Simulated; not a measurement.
Runs of the program on FeSb2. It takes space group Pnnm (No. 58, orthorhombic). Conventional cell: a = 5.823 Å, b = 6.523 Å, c = 3.194 Å, α = 90.00°, β = 90.00°, γ = 90.00°. Around Sb (site symmetry m) lie 3 Fe at 2.57 to 2.59 Å and 1 Sb at 2.88 Å. Fe (site symmetry 2/m) is surrounded by 6 Sb at 2.57 to 2.59 Å.

```csv
spin,k mesh,gap on the mesh (eV),pressure (GPa),moment (μB),largest force (eV/Å)
off,5 × 4 × 8,-,-4.9,-,0.32
"collinear, antiferromagnetic start",5 × 4 × 8,none,-3.2,0.00,0.34
"non-collinear, random start",4 × 3 × 6,-,-4.9,0.00,(a)
"collinear, ferrimagnetic start",5 × 4 × 8,none,-3.2,0.00,0.34
```

Alike in all rows: task single point; level PBEsol; potentials or basis built-in PAW; cell as given; cutoff (eV) 420; smearing fermi-dirac 0.05 eV.

Problem. Fill in the values left out.

Solution. (a) 0.33.

Caveats: the PAW data sets come from PBE, with cores solved anew for the run's functional, which leaves a small shift of forces and pressure; the starting moments weren't kept (some runs).

A k mesh can miss the band edges, and the runs leave out spin-orbit coupling on Sb.

A gap of «none» marks a metal or a gap under the smearing width.

Cost: 4 timed runs behind this (PBEsol single point; inputs of 6 atoms) took 9.2 s to 4.7 min of wall time each, on 2 threads of Arm Neoverse V2. Launch command: `dft run input.yaml --threads 2 --pin off --max-ram 5632MiB --backend cpu --events-out ev --progress --plain --runs-dir out`. The hosts were shared, so the times are rough. The program was a development build.
